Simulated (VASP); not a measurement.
Here is a VASP 6.6.1 calculation.

Contents of INCAR:

```
ALGO = Fast ; EDIFF = 1E-6
ENCUT = 520 ; GGA = PE
ISIF = 2 ; ISMEAR = 0
IVDW = 12 ; LASPH = True
LCHARG = False ; LREAL = False
LWAVE = False ; NBANDS = 12
NELM = 100 ; PREC = Accurate
SIGMA = 0.1
```

File KPOINTS:

```
k-points
0
Gamma
  20 20 20
```

File POSCAR:

```
NiH
1.0
    0.0000000000      1.8385613548      1.8385613548
    1.8385613548      0.0000000000      1.8385613548
    1.8385613548      1.8385613548      0.0000000000
Ni H
1 1
Direct
    0.0000000000      0.0000000000      0.0000000000
    0.5000000000      0.5000000000      0.5000000000
```

Potentials or basis: VASP PAW PBE potentials, release 64 (Ni, H).

The run is started by

```sh
$ cat potpaw_PBE.64/Ni/POTCAR potpaw_PBE.64/H/POTCAR > POTCAR
$ mpirun -np 1 vasp_std > vasp.out
```

(1) Predict the pressure.

(2) Predict the dispersion energy per atom.

(3) What does it give for the band gap on the k mesh?

Answers

(1) 0.9 GPa.

(2) -0.302 eV.

(3) none (metal or under the smearing width).

Caveat: pairwise dispersion overbinds metals, which lowers pressure and volume.

Run time: the PBE+D3(BJ) single point behind this (2 atoms in its input) took 23 s on one MPI rank of AMD EPYC 9R45 (Zen 5). The host was shared with other jobs, which can slow a run.
